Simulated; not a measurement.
ZrSeS:

```xyz
3
Lattice="3.7500 0.0000 0.0000 -1.8750 3.2476 0.0000 0.0000 0.0000 6.2348" Properties=species:S:1:pos:R:3 pbc="T T T"
Zr    0.0000    0.0000    0.0780
Se    1.8750    1.0825    4.6972
S     0.0000    2.1651    1.4596
```

The cell comes from a database or a generator and needn't be the stable form of this composition.

Base run:

```yaml
Program: an electronic-structure code
Functional: PBEsol
Potentials_or_basis: all-electron LAPW, scalar-relativistic
Cutoff: 213 eV (chosen from the basis error)
Basis_error_allowed: 0.002 eV/atom
k_mesh: 8 × 8 × 5
Occupations: fermi-dirac, width 0.05 eV
Spin: no spin polarisation
Hubbard_terms: Zr d U = 6 eV
```

Its results: band gap on the k mesh 1.80 eV, indirect (least direct gap 2.44 eV); pressure 3.0 GPa; largest force 0.310 eV/Å.

The run is repeated on the same cell with these changes: hubbard terms from Zr d U = 6 eV to Zr d U = 4 eV. What comes out?

Band gap on the k mesh 1.31 eV, indirect (least direct gap 1.92 eV); pressure 1.0 GPa; largest force 0.124 eV/Å.

Caveats: U is the effective U less J, on atomic orbitals that reach past the spheres; an odd mesh through Γ misses points on the zone boundary, where band edges often lie; this functional lacks dispersion, which binds the layers, so the pressure and a relaxed spacing across them are unreliable.

Timing: of two timed runs behind this (inputs of 3 atoms), the shorter needed 27 s of wall time and the longer 29 s, on 2 threads of Intel Xeon Platinum 8259CL (Skylake/Cascade Lake). Launch command: `dft run input.yaml --threads 2 --pin off --max-ram 8192MiB --backend cpu --events-out ev --progress --plain --runs-dir out`. The hosts were shared, and the program was a development build.
